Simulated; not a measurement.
## How the functional moves the response of BeS (F-43m) (r²SCAN, PBEsol)

```
CELL_PARAMETERS angstrom
0.00000 2.43422 2.43422
2.43422 0.00000 2.43422
2.43422 2.43422 0.00000
ATOMIC_POSITIONS crystal
Be 0.00000 0.00000 0.00000
S 0.75000 0.75000 0.75000
```

This cell (14.42 Å³ an atom) was relaxed by PAW under r²SCAN, and each functional gets its own cell relaxed so. Quantity: elastic moduli (Hill averages, relaxed ions; θ_D from sound speeds over directions).

Runs: (1) r²SCAN, all-electron LAPW, scalar-relativistic; k mesh 10×10×10, strains of ±0.005, fixed occupations, basis error target 1 meV/atom. (2) PBEsol, all-electron LAPW, scalar-relativistic; k mesh 8×8×8, strains of ±0.005, fixed occupations, basis error target 0.5 meV/atom.

Under r²SCAN: B = 97.6 GPa, G = 70.2 GPa, C11 = 165 GPa, C44 = 87.4 GPa, ν = 0.210, θ_D = 732 K.

Question: Which way does PBEsol move the volume, and by how much?

Answer: a = 4.838 Å, 14.15 Å³ an atom: 1.9 % smaller.

Question: What does PBEsol give for these quantities?

Answer: 

```
quantity    r²SCAN    PBEsol     change
       B  97.6 GPa  96.9 GPa  under 1 %
       G  70.2 GPa  66.5 GPa       -5 %
     C11   165 GPa   160 GPa       -3 %
     C44  87.4 GPa  83.1 GPa       -5 %
       ν     0.210     0.221       +5 %
     θ_D     732 K     711 K       -3 %
```

Limits of these numbers: constants at zero field, no piezoelectric stiffening.

Wall-clock times with 2 atoms in the input: PBEsol elastic-constant run, 56 s on one thread of Intel Xeon Platinum 8375C (Ice Lake); r2SCAN elastic-constant run, 2.3 min on one thread of Arm Neoverse V2. Launch command: `dft run input.yaml --threads 1 --pin off --max-ram 2560MiB --backend cpu --events-out ev --progress --plain --runs-dir out`. This isn't a like-for-like benchmark. The hosts were shared with other jobs. The program was a development build.
